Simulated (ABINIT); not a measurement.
## Sn2Pt in ABINIT: convergence with smearing width

Crystal: Sn2Pt.

```xyz
3
Lattice="0.0000 3.2125 3.2125 3.2125 0.0000 3.2125 3.2125 3.2125 0.0000" Properties=species:S:1:pos:R:3 pbc="T T T"
Pt    0.0000    0.0000    0.0000
Sn    4.8187    4.8187    4.8187
Sn    1.6062    1.6062    1.6062
```

* Program: ABINIT 10.8.3 (patched build)
* Task: single point
* Functional: PBEsol
* Potentials or basis: JTH PAW PBE v2.0 sp
* Cutoff: 599 eV
* k mesh: 7 × 7 × 7
* Occupations: gaussian, width 0.272 eV
* Spin: no spin polarisation

These are the settings of the first run; the series varies smearing width, with any setting tied to it.

Hardware: 1 thread of Arm Neoverse V2 (shared host).

| smearing width | energy less the tightest run, at zero smearing (meV/atom) | pressure (GPa) | SCF cycles | CPU time (s) | peak memory (GiB) |
| --- | --- | --- | --- | --- | --- |
| 0.272 eV | 0.55 | 2.17 | 17 | 39 | 0.17 |
| 0.2 eV | 0.31 | 2.19 | 16 | 36 | 0.17 |
| 0.136 eV | 0.21 | 2.20 | 16 | 36 | 0.17 |
| 0.1 eV | 0.15 | 2.19 | 16 | 36 | 0.17 |
| 0.05 eV | -0.04 | 2.14 | 18 | 40 | 0.17 |
| 0.025 eV | -0.03 | 2.14 | 18 | 40 | 0.17 |
| 0.01 eV | 0.00 | 2.14 | 18 | 40 | 0.17 |

Against the tightest run, the energy stays within 1 meV/atom from 0.272 eV on; the pressure stays within 0.1 GPa from 0.272 eV on. Narrower smearing needs a denser k mesh, so at a fixed mesh the narrowest width isn't the most accurate. The tightest run that finished is the yardstick and may itself not be fully converged.

Caveat, for the tightest run too: the PAW data sets were made with another functional, which shifts forces and pressure a little; this set keeps more shells in the core, which shifts pressures and gaps. Spin-orbit coupling is left out, which matters for the levels of Pt.
